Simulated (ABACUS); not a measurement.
Fe: relaxation of cell and atoms with r2SCAN

Fe:

```
Fe
1.0
     2.43416    0.00000    0.00000
    -1.21708    2.10804    0.00000
     0.00000    0.00000    3.84193
Fe
2
Direct
  0.66667 0.33333 0.75000
  0.33333 0.66667 0.25000
```

This isn't the form of Fe at room conditions, which is bcc.

| Item | Value |
| --- | --- |
| Program | ABACUS 3.10.1 |
| Task | relaxation of cell and atoms |
| Functional | r2SCAN |
| Potentials or basis | SG15 ONCV 1.2 PBE |
| Cutoff | 1361 eV |
| Density cutoff | 5442 eV |
| Basis | DZP LCAO (the cutoffs set its grid) |
| k mesh | 9 × 9 × 5 |
| Occupations | fermi-dirac, width 0.05 eV |
| Spin | collinear spin, ferromagnetic start |
| Starting moments | [3.0, 3.0] μB |
| Orbital files | Fe Fe_confined-atom_7au_3s2p2d1f.orb |
| Max steps of the relaxation | 60 |
| Force threshold | 0.02 eV/Å |
| Optimiser | cg |
| Stress threshold | 0.5 kbar |
| Radial cutoff of the potentials (pseudo_rcut) | 10 bohr |
| SCF threshold on the density | 1e-07 |
| Max SCF steps | 100 |
| Eigensolver | genelpa |
| Mixing | broyden |
| Mixing share | 0.4 |
| Symmetry key | 1 |

| Item | Value |
| --- | --- |
| Relaxed volume | 12.44 Å³/atom |
| Relaxed cell | a = 2.576 Å, b = 2.576 Å, c = 4.329 Å, α = 90.00°, β = 90.00°, γ = 120.00° |
| Space group after relaxing (to 0.05 Å) | P6_3/mmc (No. 194) |
| Energy gained by relaxing | 443.7 meV/atom |
| Ionic steps | 10 |
| Pressure after relaxing | 0.0 GPa |
| Net moment | 5.95 μB per cell |
| Absolute moment | 6.38 μB per cell |
| Site moments | Fe +2.97 μB |

Step by step:
| step | energy change (eV) | largest force (eV/Å) | pressure (GPa) | volume (Å³) |
| --- | --- | --- | --- | --- |
| 1 | 0.0000 | 0.0000 | 60.35 | 19.71 |
| 2 | -0.0385 | 0.0000 | -25.99 | 32.81 |
| 3 | -0.8746 | 0.0000 | -2.55 | 25.21 |
| 4 | -0.8746 | 0.0000 | -2.55 | 25.21 |
| 5 | -0.8844 | 0.0000 | 2.65 | 24.54 |
| 6 | -0.8853 | 0.0000 | 1.43 | 24.69 |
| 7 | -0.8872 | 0.0000 | -0.18 | 24.91 |
| 8 | -0.8873 | 0.0000 | 0.09 | 24.87 |
| 9 | -0.8873 | 0.0000 | -0.03 | 24.88 |
| 10 | -0.8873 | 0.0000 | 0.01 | 24.88 |

Final structure:
```xyz
2
Lattice="2.5760 0.0000 0.0000 -1.2880 2.2309 0.0000 0.0000 0.0000 4.3287" Properties=species:S:1:pos:R:3 pbc="T T T"
Fe    1.2880    0.7436    3.2465
Fe    0.0000    1.4873    1.0822
```

It took 9.9 min on 4 MPI ranks on Intel(R) Xeon(R) Platinum 8488C (Sapphire Rapids), with other jobs on the host, peak memory 0.48 GiB a rank.

Caveat: the atomic orbitals were generated for these runs and aren't a published set; the volume moved by over 15 %; the potentials were made for another functional, which shifts forces and pressure; the basis of atomic orbitals isn't converged, which shifts pressures, moduli and gaps.
